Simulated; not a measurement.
# Fixed-spin-moment curve of ScCo2

The calculation used an electronic-structure code, DFT PBE, scalar-relativistic, plane waves, PAW.

```
CELL_PARAMETERS angstrom
0.00000 3.44500 3.44500
3.44500 0.00000 3.44500
3.44500 3.44500 0.00000
ATOMIC_POSITIONS crystal
Sc 0.50000 0.50000 0.50000
Sc 0.75000 0.75000 0.75000
Co 0.12500 0.12500 0.12500
Co 0.62500 0.12500 0.12500
Co 0.12500 0.12500 0.62500
Co 0.12500 0.62500 0.12500
```

```json
{"plane-wave cutoff": "420 eV", "Γ-centred k-mesh": "10×10×10", "occupation rule": "Gaussian smearing, 0.1 eV"}
```

The total moment of the cell is held at each value, at fixed atoms.

Site moments are spin moments in atom-centred spheres that scale with the neighbour distance.

| held moment (μB/cell) | E above lowest (meV/atom) | P (GPa) | site moments (μB) |
| --- | --- | --- | --- |
| 0.00 | ? | ? | ? |
| 2.00 | ? | ? | ? |
| 4.00 | 0.0 | 1.1 | Sc -0.23 (×2), Co +1.23 (×4) |
| 6.00 | ? | ? | ? |
| 8.00 | 241.5 | 8.8 | Sc +0.13 (×2), Co +1.86 (×4) |
| 10.00 | 496.4 | 13.9 | Sc +0.39 (×2), Co +2.10 (×4) |
| 12.00 | 842.2 | 19.3 | Sc +0.71 (×2), Co +2.27 (×4) |
| 14.00 | 1265.0 | 24.9 | Sc +1.00 (×2), Co +2.46 (×4) |
| 16.00 | 1832.0 | 31.0 | Sc +1.23 (×2), Co +2.66 (×4) |

(1) Fill in the withheld rows.

Answers

(1) The withheld rows:

| held moment (μB/cell) | E above lowest (meV/atom) | P (GPa) | site moments (μB) |
| --- | --- | --- | --- |
| 0.00 | 16.4 | -3.4 | none over 0.05 |
| 2.00 | 8.5 | -2.0 | Sc -0.17 (×2), Co +0.67 (×4) |
| 6.00 | 72.6 | 4.6 | Sc -0.08 (×2), Co +1.56 (×4) |

Cost: 9 runs of about 2.8 core-minutes in all, on Intel Xeon Platinum 8581C (Emerald Rapids) (shared hosts).